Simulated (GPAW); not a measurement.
C:

```xyz
2
Lattice="2.1273 -1.2283 0.0000 2.1273 1.2283 0.0000 -1.3791 0.0000 3.5028" Properties=species:S:1:pos:R:3 pbc="T T T"
C    -0.6699    0.0000    3.5025
C     3.5455    0.0000    0.0003
```

This is a stacking variant of graphite.

```yaml
Program: GPAW 26.7.0
Task: relaxation of cell and atoms
Functional: PBEsol
Dispersion: D3(BJ)+ATM
Potentials_or_basis: PAW data sets generated in the run's folder for this functional
Cutoff: 800 eV
Basis: pw
k_mesh: 9 × 9 × 6
Occupations: fermi-dirac, width 0.05 eV
Spin: no spin polarisation
```

At the start: pressure 0.2 GPa; volume 9.15 Å³/atom.

Problem. Where does the relaxation end?

Solution. Over 9 steps the energy falls by 3.6 meV/atom and the volume is 8.47 Å³/atom (-7.5 %); space group R-3m (No. 166, to 0.05 Å).

The path:
```
step  energy change (eV)  largest force (eV/Å)  pressure (GPa)  volume (Å³)
   1              0.0000                0.0190            0.15        18.31
   2             -0.0004                0.0101           -0.31        18.31
   3             -0.0013                0.0207           -1.82        18.28
   4             -0.0019                0.0362           -2.47        18.22
   5             -0.0038                0.0694           -3.88        17.87
   6             -0.0052                0.0877           -4.02        17.37
   7             -0.0063                0.0562           -2.32        17.00
   8             -0.0070                0.0216           -0.18        16.91
   9             -0.0071                0.0100            0.03        16.93
```

Final structure:
```cif
data_structure
_symmetry_space_group_name_H-M 'P 1'
_symmetry_Int_Tables_number 1
_cell_length_a 2.4588
_cell_length_b 2.4588
_cell_length_c 3.5211
_cell_angle_alpha 110.018
_cell_angle_beta 110.018
_cell_angle_gamma 59.991
_cell_volume 16.93
loop_
_atom_site_label
_atom_site_type_symbol
_atom_site_fract_x
_atom_site_fract_y
_atom_site_fract_z
_atom_site_occupancy
C1 C 0.16650 0.16650 0.99946 1
C2 C 0.83350 0.83350 0.00054 1
```

Caveat: the real-space grid changes only in steps as the cell moves.

The GPAW run behind this (2 atoms in its input) took 3.8 min (wall time) on one thread of Arm Neoverse V1. The host was shared with other jobs, which can slow a run.
